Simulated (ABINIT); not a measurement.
HgS:

```
CELL_PARAMETERS angstrom
0.00000 2.92585 2.92585
2.92585 0.00000 2.92585
2.92585 2.92585 0.00000
ATOMIC_POSITIONS crystal
Hg 0.00000 0.00000 0.00000
S 0.75000 0.75000 0.75000
```

Measurements of this composition are mostly on another form, of space group No. 152.

Base run:

- Program: ABINIT 10.8.3 (patched build)
- Functional: SCAN
- Potentials or basis: JTH PAW PBE v2.0
- Cutoff: 653 eV
- k mesh: 8 × 8 × 8
- Occupations: fermi-dirac, width 0.05 eV
- Spin: no spin polarisation

Its results: band gap on the k mesh none (metal or under the smearing width); pressure 1.6 GPa.

Question: After a change of settings the same cell gave: band gap on the k mesh none (metal or under the smearing width); pressure 6.6 GPa. Which change was it?
A. functional from SCAN to BLYP
B. functional from SCAN to RPBE
C. functional from SCAN to AM05
D. functional from SCAN to PW91

Answer: B.

Caveats: the PAW data sets were made with another functional, which shifts forces and pressure a little; spin-orbit coupling is left out, which moves the levels of the heavy elements.

Run times: 11 timed runs behind this (inputs of 2 atoms) needed 2.9 to 11 min of wall time each (median 3.1 min), on one thread of Intel Xeon Platinum 8375C (Ice Lake). For example: RPBE band structure, 2.9 min; SCAN band structure, 9 min. This isn't a like-for-like benchmark. The hosts were shared with other jobs, which can slow a run.
